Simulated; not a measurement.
## CsBr: where the heat goes in a short trajectory

Theory: DFT PBE, scalar-relativistic, plane waves, PAW. Cutoff 420 eV, Γ-centred 1×1×1 k-points, Fermi–Dirac smearing of 0.039 eV. The mesh is coarse. No spin polarisation.

16 atoms start on the lattice sites below (V = 636.2 Å³, 1.01 times the source cell's; static pressure 1.72 GPa, largest force component 0.00 eV/Å) with velocities drawn for 450 K; Langevin thermostat aiming at the same temperature, fixed cell, 104 steps of 6 fs.

```
Cs Br
1.0
     0.00000    8.60048    0.00000
     0.00000    0.00000    8.60048
     8.60048    0.00000    0.00000
Cs Br
8 8
Direct
  0.00000 0.00000 0.00000
  0.00000 0.50000 0.00000
  0.50000 0.00000 0.00000
  0.50000 0.50000 0.00000
  0.00000 0.00000 0.50000
  0.00000 0.50000 0.50000
  0.50000 0.00000 0.50000
  0.50000 0.50000 0.50000
  0.25000 0.25000 0.25000
  0.25000 0.75000 0.25000
  0.75000 0.25000 0.25000
  0.75000 0.75000 0.25000
  0.25000 0.25000 0.75000
  0.25000 0.75000 0.75000
  0.75000 0.25000 0.75000
  0.75000 0.75000 0.75000
```

```
t (fs) T (K) kinetic energy (meV/atom) potential energy over the first frame (meV/atom) P with the kinetic part (GPa)
   0.0    422                       54.5                                               0.0                           1.86
  42.0    378                       48.9                                               8.8                           1.96
  84.0    306                       39.6                                              24.4                           2.13
 126.0    321                       41.5                                              29.5                           2.28
 168.0    280                       36.2                                              34.9                           2.37
 210.0    308                       39.9                                              41.8                           2.52
 252.0    284                       36.7                                              45.3                           2.65
 294.0    269                       34.7                                              47.1                           2.80
 336.0    360                       46.6                                              41.6                           2.79
 378.0    419                       54.1                                              38.6                           2.75
 420.0    445                       57.5                                              46.5                           2.81
 462.0    479                       61.9                                              48.8                           2.79
 504.0    455                       58.8                                              52.1                           2.79
 546.0    360                       46.6                                              49.8                           2.77
 588.0    415                       53.7                                              55.6                           2.85
```

T counts 3N degrees of freedom. Means over every step of the second half, not only the rows shown: T = 409 K, kinetic energy 52.8 meV/atom, potential energy 48.0 meV/atom, P = 2.80 GPa.

Q: Does the potential energy follow equipartition for harmonic vibrations?

A: In a harmonic crystal each vibration holds as much potential as kinetic energy on average; T is counted on all 3N degrees of freedom here, and the thermostat also drives the centre of mass, which has no potential energy, so the share is (N − 1)/N of the kinetic energy, 49.5 meV/atom. The run has 48.0, a ratio of 0.97. That is near one, as for a crystal vibrating about its sites. The time step adds a little: a Verlet scheme lowers a mode's mean kinetic energy against its potential energy by the factor 1 − (ωΔt)²/4. So short a run gives a rough mean.

Q: Split the rise of pressure into the kinetic part and the rest. Can a thermal Grüneisen parameter be estimated?

A: The program counts the kinetic part as N k_B T/V = 0.14 GPa. The pressure lies 1.08 GPa over the static one in all, so the forces add 0.93 GPa. For a harmonic mode with ω ∝ V^(−γ) and an amplitude that scales with the cell, the forces add (2γ − 2/3)U/V, which needs no equipartition; when U equals the kinetic energy K, this and the kinetic part 2K/(3V) sum to the Mie–Grüneisen γE_th/V. With U = N × 48.0 meV, γ = 1/3 + V ΔP_forces/(2U) = 2.75, for harmonic vibrations a mean over the modes weighted by their potential energy, for uniform scaling of the cell (in a layered or otherwise anisotropic crystal this differs from γ under hydrostatic pressure). Most solids fall between 1 and 3, and tetrahedral, framework and layered ones often lower; anharmonic motion and pressure swings in a cell of 16 atoms make this value uncertain by tenths or more.

Wall time of the runs with 16 atoms in the input: PBE single point, 0.92 s; PBE dynamics run, 56 s. They ran on 4 threads (processor not recorded). Launch command: `dft run input.yaml --threads 4 --pin off --max-ram 5120MiB --backend cpu --events-out ev --progress --plain --runs-dir out`. The times give a sense of scale, and aren't a controlled comparison. The program was a development build.
